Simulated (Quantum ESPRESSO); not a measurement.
FeO: equation of state with PBEsol

The system is FeO.

```
CELL_PARAMETERS angstrom
-1.60210 1.60210 2.08339
1.60210 -1.60210 2.08339
1.60210 1.60210 -2.08339
ATOMIC_POSITIONS crystal
Fe 0.00000 0.00000 0.00000
O 0.50000 0.50000 0.00000
```

The cell comes from a database or a generator and needn't be the stable form of this composition.

* Program: Quantum ESPRESSO 7.5
* Task: equation of state
* Functional: PBEsol
* Potentials or basis: GBRV 1.5 PBEsol
* Cutoff: 762 eV
* Density cutoff: 6095 eV
* k mesh: 12 × 12 × 12
* Occupations: fermi-dirac, width 0.05 eV
* Spin: collinear spin, ferromagnetic start
* Starting moments: [3.0, 0.0] μB

```
Equilibrium volume                        : 9.71 Å³/atom (rough: see the caveat)
Bulk modulus at fixed shape and positions : 210 GPa (rough)
```

Energy against volume, from the lowest point:
```tsv
volume (Å³/atom)	energy (meV/atom)
10.053	0.00
10.267	11.28
10.481	26.96
10.695	46.52
10.909	69.46
11.123	95.37
11.337	123.87
```

All runs of the series together: 7.1 min on 2 threads of Arm Neoverse V2, with other jobs on the host.

Caveat: the minimum lies near or beyond the end of the volumes run; the cell was scaled at fixed shape and fractional positions, which overstates the stiffness of a crystal with free parameters, most of all of layers and chains.
